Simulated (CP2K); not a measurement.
TlCl under changes of volume

One of the cells (28.179 Å³/atom); the others are scaled copies at fixed shape and fractional positions:

```
Tl Cl
1.0
     3.83400    0.00000    0.00000
     0.00000    3.83400    0.00000
     0.00000    0.00000    3.83400
Tl Cl
1 1
Cartesian
  0.0000 0.0000 0.0000
  1.9170 1.9170 1.9170
```

| Item | Value |
| --- | --- |
| Program | CP2K 2026.2 |
| Functional | LDA |
| Potentials or basis | GTH_POTENTIALS Tl GTH-PADE-q13, Cl GTH-PADE-q7; TZVP-MOLOPT-PBE-GTH basis |
| Density cutoff | 6123 eV |
| k mesh | 7 × 7 × 7 |
| Occupations | fermi-dirac, width 0.01 eV |
| Spin | no spin polarisation |

| volume (Å³/atom) | energy over the lowest point (meV/atom) | pressure (GPa) | gap on the mesh (eV) |
| --- | --- | --- | --- |
| 26.488 | 0.00 | -1.5 | 2.25 |
| 27.052 | ? | ? | ? |
| 27.615 | 14.43 | -2.6 | 2.29 |
| 28.179 | 24.27 | -3.0 | 2.32 |
| 28.743 | 35.57 | -3.4 | 2.34 |
| 29.306 | 48.14 | -3.7 | 2.36 |
| 29.870 | 61.79 | -4.0 | 2.38 |

Q: What does the run at 27.052 Å³/atom give?

A: Energy over the lowest point 6.25 meV/atom; pressure -2.1 GPa; gap on the mesh 2.27 eV.

Worked out: A Birch-Murnaghan fit of order 3 (a polynomial in V^(-2/3)) to the other rows has no minimum within the range. It gives 6.26 meV/atom at 27.052 Å³/atom, against the run's 6.25, and -dE/dV = -2.1 GPa, against -2.1. A straight line through the other rows of the gap, of slope 1.1 eV per unit of ln V (its deformation potential), gives 2.27 eV, against the run's 2.27.

Energies are extrapolated to zero smearing.

Caveats: spin-orbit coupling is left out, which as a rule narrows the gap of such compounds by several tenths of an eV; an odd mesh through Γ misses points on the zone boundary, where band edges often lie; the basis of atomic orbitals isn't converged, which shifts pressures, moduli and gaps.

Time and hardware: 7 timed runs behind this (LDA single point; inputs of 2 atoms) took 16 to 25 s of wall time each (median 17 s), on 2 threads of Arm Neoverse V2. Launch command: `OMP_NUM_THREADS=2 cp2k.psmp -i tlcl_eos.inp -o tlcl_eos.out`. The hosts were shared, so the times are rough.
